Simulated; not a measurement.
The system is CdO (Monteponite).

```
CELL_PARAMETERS angstrom
0.00000 2.34950 2.34950
2.34950 0.00000 2.34950
2.34950 2.34950 0.00000
ATOMIC_POSITIONS crystal
Cd 0.00000 0.00000 0.00000
O 0.50000 0.50000 0.50000
```

Base run:

* Program: an electronic-structure code
* Functional: PBE
* Potentials or basis: all-electron LAPW, scalar-relativistic
* Cutoff: 306 eV (chosen from the basis error)
* Basis error allowed: 0.001 eV/atom
* k mesh: 10 × 10 × 10
* Occupations: gaussian, width 0.011 eV
* Spin: no spin polarisation

Its results: pressure 6.1 GPa.

Question: The run is repeated on the same cell with these changes: functional from PBE to r2SCAN; occupations from gaussian, width 0.011 eV to fermi-dirac, width 0.05 eV. What comes out?

Answer: Pressure 0.6 GPa.

Timing: of two timed runs behind this (inputs of 2 atoms), the shorter needed 9.1 s of wall time and the longer 15 s, on one thread of Arm Neoverse V1. The hosts were shared, so the times are rough. The program was a development build.
